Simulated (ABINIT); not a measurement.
# TiSeS (P3m1) in ABINIT: band structure with TB-mBJ

Aim: the band structure of TiSeS with TB-mBJ.

All numbers are computed with ABINIT 10.8.3 (patched build); they aren't measurements. Logs are shortened: lines on timing, memory, paths and dates and some standing lists are left out, and cuts for length are marked. The log counts tension as positive stress, the text compression.

## (1) Starting point

Symmetry: P3m1, No. 156, trigonal system. The conventional cell has a = 3.488 Å, b = 3.488 Å, c = 6.182 Å, α = 90.00°, β = 90.00°, γ = 120.00°. Se (site symmetry 3m) has 3 Ti at 2.57 Å as nearest neighbours. Ti (site symmetry 3m) has 3 S at 2.41 Å and 3 Se at 2.57 Å as nearest neighbours. S (site symmetry 3m) has 3 Ti at 2.41 Å as nearest neighbours.

The cell comes from a database or a generator and needn't be the stable form of this composition.

## (2) Band structure, TB-mBJ

Contents of run.abi:

```
ndtset 2

pp_dirpath "./"
pseudos "Se.LDA_PW-JTH.xml, Ti.LDA_PW-JTH.xml, S.LDA_PW-JTH.xml"

acell 3.4882679803 3.4882679802 6.18189375 Angstrom
rprim
     1.0000000000     0.0000000000     0.0000000000
    -0.5000000000     0.8660254038     0.0000000000
     0.0000000000     0.0000000000     1.0000000000
ntypat 3
znucl 34 22 16
natom 3
typat 1 2 3
xred
     0.6666666667     0.3333333333     0.2432106800
     0.3333333333     0.6666666667     0.9859768000
     0.0000000000     0.0000000000     0.7708135100

ecut 653.073270 eV
pawecutdg 46.0

ixc -208012
usekden 1
pawxcdev 0

occopt 3
tsmear 0.00183747

nstep 100
diemix 0.3
optforces 0
optstress 0

iomode 3
prtwf 0
prteig 0
prtebands 0
enunit 1
prtden1 1
prtkden1 1

kptopt1 1
ngkpt1 8 8 4
nshiftk1 1
shiftk1 0.0 0.0 0.0
nband1 16
tolvrs1 1.0e-7

iscf2 -2
getden2 1
getkden2 1
nband2 22
nbdbuf2 4
tolwfr2 1.0e-11
kptopt2 -7
ndivsm2 5
prteig2 1
kptbounds2
     0.0000000000     0.0000000000     0.0000000000
     0.5000000000     0.0000000000     0.0000000000
     0.3333333333     0.3333333333     0.0000000000
     0.0000000000     0.0000000000     0.0000000000
     0.0000000000     0.0000000000     0.5000000000
     0.5000000000     0.0000000000     0.5000000000
     0.3333333333     0.3333333333     0.5000000000
     0.0000000000     0.0000000000     0.5000000000
```

Potentials or basis: JTH PAW LDA v2.0.

The run is started by

```
$ abinit run.abi > log 2>&1
```

run.abo:

```text
.Version 10.8.3 of ABINIT
 DATASET    1 : space group P3 m 1 (#156); Bravais hP (primitive hexag.)
================================================================================
 Values of the parameters that define the memory need for DATASET  1.
     intxc =       0    ionmov =       0      iscf =       7    lmnmax =      18
     lnmax =       6     mgfft =      54  mpssoang =       3    mqgrid =    3567
     natom =       3  nloc_mem =       2    nspden =       1   nspinor =       1
    nsppol =       1      nsym =       6    n1xccc =       1    ntypat =       3
    occopt =       3   xclevel =       2
       mpw =        2498          nfft =       48600          nkpt =          35
 PAW method is used; the additional fine FFT grid is defined by:
   mgfftf=        72    nfftf =    145800
================================================================================
================================================================================

 DATASET    2 : space group P3 m 1 (#156); Bravais hP (primitive hexag.)
================================================================================
 Values of the parameters that define the memory need for DATASET  2.
     intxc =       0    ionmov =       0      iscf =      -2    lmnmax =      18
     lnmax =       6     mgfft =      54  mpssoang =       3    mqgrid =    3567
     natom =       3  nloc_mem =       2    nspden =       1   nspinor =       1
    nsppol =       1      nsym =       6    n1xccc =       1    ntypat =       3
    occopt =       3   xclevel =       2
       mpw =        2498          nfft =       48600          nkpt =          62
 PAW method is used; the additional fine FFT grid is defined by:
   mgfftf=        72    nfftf =    145800
================================================================================
================================================================================

--------------------------------------------------------------------------------
------------- Echo of variables that govern the present computation ------------
--------------------------------------------------------------------------------
 -outvars: echo values of preprocessed input variables --------
            acell      6.5918711365E+00  6.5918711364E+00  1.1682086127E+01 Bohr
              amu      7.89600000E+01  4.78800000E+01  3.20660000E+01
           diemix      3.00000000E-01
             ecut      2.40000000E+01 Hartree
           enunit           1
           getden1          0
           getden2          1
          getkden1          0
          getkden2          1
             iscf1          7
[... 846 lines left out ...]

 ----iterations are completed or convergence reached----

 Mean square residual over all n,k,spin=   50.049E-13; max=  99.924E-13
 reduced coordinates (array xred) for    3 atoms
       0.666666666700      0.333333333300      0.243210680000
       0.333333333367      0.666666666633      0.985976800000
       0.000000000033     -0.000000000033      0.770813510000

 cartesian coordinates (angstrom) at end:
    1      1.74413399034108     1.00697622860441     1.50350258262525
    2      0.00000000020775     2.01395245730951     6.09520381756500
    3      0.00000000017441    -0.00000000010070     4.76508721988456
 length scales=  6.591871136540  6.591871136352 11.682086126961 bohr
              =  3.488267980300  3.488267980200  6.181893750000 angstroms
 Eigenvalues (   eV  ) for nkpt=  62  k points:
 kpt#   1, nband= 22, wtk=  1.00000, kpt=  0.0000  0.0000  0.0000 (reduced coord)
 -55.10501  -30.76984  -30.74997  -30.74997  -10.19197   -8.90354   -1.21283    0.65360
   0.65360    3.12508    3.86154    3.86154    4.25910    4.25910    4.87250    6.94842
   6.94842   10.16050   10.72510   13.34187   13.34187   14.23405
 kpt#   2, nband= 22, wtk=  1.00000, kpt=  0.0500  0.0000  0.0000 (reduced coord)
 -55.10482  -30.76941  -30.75222  -30.75050  -10.16515   -8.89584   -1.17984    0.59936
   0.66027    3.14558    3.55100    3.67079    4.37380    4.44546    4.92900    6.84815
   6.92134   10.32948   10.86042   13.27908   13.44664   14.27181
 kpt#   3, nband= 22, wtk=  1.00000, kpt=  0.1000  0.0000  0.0000 (reduced coord)
 -55.10431  -30.76816  -30.75884  -30.75202  -10.08603   -8.87347   -1.08220    0.45601
   0.67837    2.93465    3.21924    3.37530    4.43251    4.72440    5.05736    6.63622
   6.85343   10.73310   11.22052   13.13762   13.74412   14.37062
 kpt#   4, nband= 22, wtk=  1.00000, kpt=  0.1500  0.0000  0.0000 (reduced coord)
 -55.10352  -30.76980  -30.76549  -30.75442   -9.95883   -8.83828   -0.92438    0.26511
   0.70300    2.26559    3.09290    3.19118    4.41449    4.96744    5.18101    6.46910
   6.77876   11.17004   11.65308   13.05892   14.18758   14.27562
 kpt#   5, nband= 22, wtk=  1.00000, kpt=  0.2000  0.0000  0.0000 (reduced coord)
[... 217 lines left out ...]
   0.69237    2.06513    2.49805    2.94010    4.57343    4.83757    5.58806    6.38316
   6.77058   11.39400   12.81575   13.02646   13.15945   14.21647
 kpt#  60, nband= 22, wtk=  1.00000, kpt=  0.0556  0.0556  0.5000 (reduced coord)
 -55.10440  -30.76835  -30.75814  -30.75196   -9.92798   -9.12375   -0.18376    0.30639
   0.68605    1.88602    3.01016    3.29522    4.50094    4.62861    5.44140    6.67858
   6.94146   10.90568   12.60415   13.10790   13.36425   13.85010
 kpt#  61, nband= 22, wtk=  1.00000, kpt=  0.0278  0.0278  0.5000 (reduced coord)
 -55.10493  -30.76961  -30.75210  -30.75051   -9.99952   -9.15276   -0.25561    0.55011
   0.67378    1.66060    3.50915    3.61183    4.37538    4.39951    5.29326    6.96341
   7.04921   10.53047   12.29944   13.24781   13.39087   13.72429
 kpt#  62, nband= 22, wtk=  1.00000, kpt=  0.0000  0.0000  0.5000 (reduced coord)
 -55.10516  -30.77007  -30.75007  -30.75007  -10.02386   -9.16269   -0.28042    0.66830
   0.66830    1.54594    3.78094    3.78094    4.25515    4.25515    5.22835    7.08529
   7.08529   10.38194   12.18134   13.30751   13.30753   13.77031

== END DATASET(S) ==============================================================
================================================================================

 -outvars: echo values of variables after computation  --------
            acell      6.5918711365E+00  6.5918711364E+00  1.1682086127E+01 Bohr
           etotal1    -6.5335000226E+01
            fcart1     9.9999999999E+99  9.9999999999E+99  9.9999999999E+99
                       9.9999999999E+99  9.9999999999E+99  9.9999999999E+99
                       9.9999999999E+99  9.9999999999E+99  9.9999999999E+99
            rprim      1.0000000000E+00  0.0000000000E+00  0.0000000000E+00
                      -5.0000000000E-01  8.6602540380E-01  0.0000000000E+00
                       0.0000000000E+00  0.0000000000E+00  1.0000000000E+00
           strten1     9.9999999999E+99  9.9999999999E+99  9.9999999999E+99
                       9.9999999999E+99  9.9999999999E+99  9.9999999999E+99
           xangst      1.7441339903E+00  1.0069762286E+00  1.5035025826E+00
                       2.0774673980E-10  2.0139524573E+00  6.0952038176E+00
                       1.7441341344E-10 -1.0069763120E-10  4.7650872199E+00
             xred      6.6666666670E-01  3.3333333330E-01  2.4321068000E-01
                       3.3333333337E-01  6.6666666663E-01  9.8597680000E-01
                       3.3333336091E-11 -3.3333336091E-11  7.7081351000E-01
 Calculation completed.
```

Run time: 9.6 min. Hardware: 1 thread of Arm Neoverse V2, shared host; peak memory 0.2 GiB.

What came out:

| Property | Result |
| --- | --- |
| Band gap on the k mesh | 0.06 eV, indirect (least direct gap 0.40 eV) |
| Band gap along the path | 0.06 eV, indirect (least direct gap 0.40 eV) |
| Valence electrons inside the program's atomic spheres | Se 4.02; Ti 10.11; S 3.61 |

Levels at the corners of the path, in eV from the valence-band top:
| point | band 10 | band 11 | band 12 | band 13 | band 14 | band 15 |
| --- | --- | --- | --- | --- | --- | --- |
| Γ | -0.74 | 0.00 | 0.00 | 0.40 | 0.40 | 1.01 |
| M | -3.10 | -2.50 | -1.54 | 0.18 | 1.32 | 1.76 |
| K | -2.92 | -2.73 | -2.62 | 1.16 | 1.41 | 1.69 |
| Γ | -0.74 | 0.00 | 0.00 | 0.40 | 0.40 | 1.01 |
| A | -2.32 | -0.08 | -0.08 | 0.39 | 0.39 | 1.37 |
| L | -3.06 | -1.76 | -1.41 | 0.06 | 1.31 | 1.73 |
| H | -3.05 | -2.61 | -2.54 | 1.16 | 1.32 | 1.46 |
| A | -2.32 | -0.08 | -0.08 | 0.39 | 0.39 | 1.37 |

Caveat: the constant c of TB-mBJ comes from the pseudo density here, which moves gaps by up to 0.3 eV between sets of potentials.
